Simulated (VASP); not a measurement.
A calculation with VASP 6.6.1 of Bi2O3 (ASE script, structure from a POSCAR):

The input run.py:

```python
from ase.calculators.vasp import Vasp
from ase.dft.bandgap import bandgap
from ase.io import read

atoms = read('POSCAR')
calc = Vasp(
    directory='calc',
    xc='pbesol',
    pp='PBE',
    setups='materialsproject',
    prec='Accurate',
    encut=520,
    ediff=1e-06,
    ismear=0,
    sigma=0.1,
    lreal=False,
    lasph=True,
    nelm=60,
    algo='Normal',
    isif=2,
    lwave=False,
    lcharg=False,
    kpts=[8, 8, 5],
    gamma=True,
    nbands=32,
)
atoms.calc = calc

print('energy (eV):', atoms.get_potential_energy())
print('free energy (eV):', atoms.get_potential_energy(force_consistent=True))
print('forces (eV/A):')
print(atoms.get_forces())
print('stress (eV/A^3, Voigt):', atoms.get_stress())
print('Fermi level (eV):', calc.get_fermi_level())
gap, top, bottom = bandgap(calc)
print('band gap (eV):', gap, 'from (spin, k, band)', top, 'to', bottom)
```

The input POSCAR:

```
Bi2O3
1.0
    3.8535231672      0.0000000000      0.0000000000
   -1.9267615836      3.3372489569      0.0000000000
    0.0000000000      0.0000000000      5.9272598622
Bi O
2 3
Direct
    0.3333333333      0.6666666667      0.2435176500
    0.6666666667      0.3333333333      0.7564823500
    0.0000000000      0.0000000000      0.0000000000
    0.3333333333      0.6666666667      0.6315187100
    0.6666666667      0.3333333333      0.3684812900
```

Potentials or basis: VASP PAW PBE potentials, release 64 (Bi_d, O).

Run with:

```sh
$ python run.py
```

Measurements of this composition are mostly on another form, of space group No. 14.

Task: Write the same calculation in another form: native input, structure from a POSCAR.

Result: As run:

Contents of INCAR:

```
SYSTEM = Bi2O3
PREC = Accurate
ENCUT = 520
EDIFF = 1E-7
ISMEAR = 0
SIGMA = 0.1
LREAL = .False.
LASPH = .True.
NELM = 80
ALGO = Normal
ISIF = 2
LWAVE = .False.
LCHARG = .True.
GGA = PS
LELF = .True.
LVHAR = .True.
NBANDS = 32
```

KPOINTS

```
regular mesh
0
Gamma
  8 8 5
  0 0 0
```

The input POSCAR:

```
Bi2O3
1.0
    3.8535231672      0.0000000000      0.0000000000
   -1.9267615836      3.3372489569      0.0000000000
    0.0000000000      0.0000000000      5.9272598622
Bi O
2 3
Cartesian
   -0.0000000002      2.2248326380      1.4433923926
    1.9267615838      1.1124163189      4.4838674696
    0.0000000000      0.0000000000      0.0000000000
   -0.0000000002      2.2248326380      3.7431755020
    1.9267615838      1.1124163189      2.1840843602
```

Potentials or basis: VASP PAW PBE potentials, release 64 (Bi_d, O).

Launch:

```sh
$ cat potpaw_PBE.64/Bi_d/POTCAR potpaw_PBE.64/O/POTCAR > POTCAR
$ mpirun -np 1 vasp_std > vasp.out
```

Both were run:

|  | ASE script, structure from a POSCAR | native input, structure from a POSCAR |
| --- | --- | --- |
| Pressure | -0.5 GPa | -0.5 GPa |
| Largest force | 0.111 eV/Å | 0.111 eV/Å |
| Band gap on the k mesh | 1.24 eV, indirect (least direct gap 1.69 eV) | 1.24 eV, indirect (least direct gap 1.69 eV) |

Keys that steer only the numerical path or the files written may differ.

Caveat: the PAW data sets were made with another functional, which shifts forces and pressure a little; spin-orbit coupling is left out, which as a rule narrows the gap of such compounds by several tenths of an eV; an odd mesh through Γ misses points on the zone boundary, where band edges often lie.

Of two timed runs behind this (PBEsol single point; inputs of 5 atoms), the shorter took 75 s of wall time and the longer 83 s, on one MPI rank of Intel Xeon Platinum 8488C (Sapphire Rapids). The hosts were shared with other jobs, which can slow a run.
